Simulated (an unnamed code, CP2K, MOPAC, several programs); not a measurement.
Energy against volume for a 10-atom cell of CdO2H2 started from a crystallographic database with hydrogen sites as listed, at fixed shape and fractional coordinates, computed by several methods (PBE and r2SCAN, where shown, with plane waves in the unnamed code); the cell shown is that of r2SCAN. With free coordinates or axes held, a curve is too stiff, and on another method's shape its minimum isn't the method's own volume. Space group Cm (No. 8), monoclinic; a = 6.575 Å, b = 10.226 Å, c = 3.428 Å, β = 120.0° in the conventional setting, 9.98 Å³ an atom. Cd is surrounded by 6 O at 2.25–2.44 Å; H is surrounded by 1 O at 0.98 Å; H is surrounded by 1 O at 0.96 Å; H is surrounded by 1 O at 0.97 Å; O is surrounded by 1 H at 0.96 Å and 4 Cd at 2.37–2.44 Å; O is surrounded by 1 H at 0.98 Å and 3 Cd at 2.25–2.28 Å; O is surrounded by 1 H at 0.97 Å and 2 Cd at 2.37 Å. Calculated for a static, non-magnetic cell. Energies count from each curve's lowest point; fits are third-order Birch-Murnaghan.

```cif
data_structure
_symmetry_space_group_name_H-M 'Cm'
_symmetry_Int_Tables_number 8
_cell_length_a 6.5754
_cell_length_b 10.2259
_cell_length_c 3.4279
_cell_angle_alpha 90.000
_cell_angle_beta 119.979
_cell_angle_gamma 90.000
_cell_volume 199.65
loop_
_atom_site_label
_atom_site_type_symbol
_atom_site_symmetry_multiplicity
_atom_site_Wyckoff_symbol
_atom_site_fract_x
_atom_site_fract_y
_atom_site_fract_z
_atom_site_occupancy
Cd1 Cd 4 b 0.47567 0.65296 0.96837 1
H1 H 4 b 0.49446 0.85897 0.48231 1
H2 H 2 a 0.69438 0.00000 0.18370 1
H3 H 2 a 0.30079 0.00000 0.95191 1
O1 O 2 a 0.86380 0.00000 0.34680 1
O2 O 4 b 0.59360 0.78060 0.58329 1
O3 O 2 a 0.28758 0.00000 0.22065 1
```

light PBE (260 eV, its own mesh), on the shape of the cell shown:
```csv
V (Å³/atom),E (meV/atom)
9.184,45.22
9.583,22.41
9.983,10.97
10.382,0.00
10.781,14.37
11.181,18.25
```
The points scatter about a smooth fit, as a low cutoff and a light mesh can make them, so no fit is quoted.

**Question.** r2SCAN, on the shape of its own relaxed cell, gives
```csv
V (Å³/atom),E (meV/atom)
9.384,14.69
9.683,3.48
9.983,0.00
10.282,3.13
10.582,11.90
```
What equilibrium volume and bulk modulus follow?

**Answer.** V₀ = 9.98 Å³ an atom and B₀ = 118 GPa.

PM7 (MOPAC), on the shape of the cell shown, as a cluster of 120 atoms at the zone centre:
```csv
V (Å³/atom),E (meV/atom)
8.785,91.91
9.384,21.52
9.983,0.00
10.582,12.79
11.181,54.34
```
The points scatter about a smooth fit, so no fit is quoted.

PBE/DZVP (CP2K), on the shape of the cell shown:
```csv
V (Å³/atom),E (meV/atom)
8.785,118.98
9.384,44.24
9.983,8.06
10.582,0.00
11.181,12.79
```
V₀ = 10.48 Å³ an atom and B₀ = 101 GPa.

PBE/SZV (CP2K), on the shape of the cell shown:
```csv
V (Å³/atom),E (meV/atom)
8.785,224.14
9.384,111.99
9.983,44.50
10.582,9.90
11.181,0.00
```
The lowest point is an end point, so the minimum isn't bracketed.

Wall-clock times, where recorded: PBE single point in the unnamed code (6 runs, 10 atoms), 0.88 to 1.5 s each on 2 threads; r2SCAN single point in the unnamed code (5 runs, 10 atoms), 16 to 17 s each on 2 threads. They ran on Arm Neoverse V2. The times give a sense of scale, and aren't a controlled comparison. The hosts were shared, and the unnamed code was a development build.
